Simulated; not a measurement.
Runs of the program on FeGe. It takes space group P6/mmm (No. 191, hexagonal). Conventional cell: a = 4.998 Å, b = 4.998 Å, c = 4.116 Å, α = 90.00°, β = 90.00°, γ = 120.00°. Ge (site symmetry -6m2) has 6 Fe at 2.51 Å and 3 Ge at 2.89 Å as nearest neighbours. Around Ge (site symmetry 6/mmm) lie 6 Fe at 2.50 Å. Fe (site symmetry mmm) is surrounded by 6 Ge at 2.50 to 2.51 Å and 4 Fe at 2.50 Å. The cell is a database's computed one.

| task | level | cutoff (eV) | basis error allowed | pressure (GPa) | moment (μB) |
| --- | --- | --- | --- | --- | --- |
| band structure | r2SCAN | 280 | 0.002 eV/atom | (a) | 6.63 |
| single point | PBEsol | 303 | 0.001 eV/atom | -10.2 | 4.27 |
| band structure | LDA | 280 | 0.002 eV/atom | -14.7 | 4.06 |
| band structure | PBEsol | 280 | 0.002 eV/atom | -10.2 | 4.27 |

Alike in all rows: potentials or basis all-electron LAPW, scalar-relativistic; spin collinear, ferromagnetic start; cell as given; k mesh 6 × 6 × 7; smearing fermi-dirac 0.05 eV.

Fill in the values left out.

(a) -0.8.

Not every run made on this cell is shown here.

Run times: 4 timed runs behind this (inputs of 6 atoms) took 57 s to 2.7 min of wall time each, on 4 threads of Arm Neoverse V1 or Intel Xeon at 2.5 GHz (Skylake/Cascade Lake). The hosts were shared with other jobs. The program was a development build.
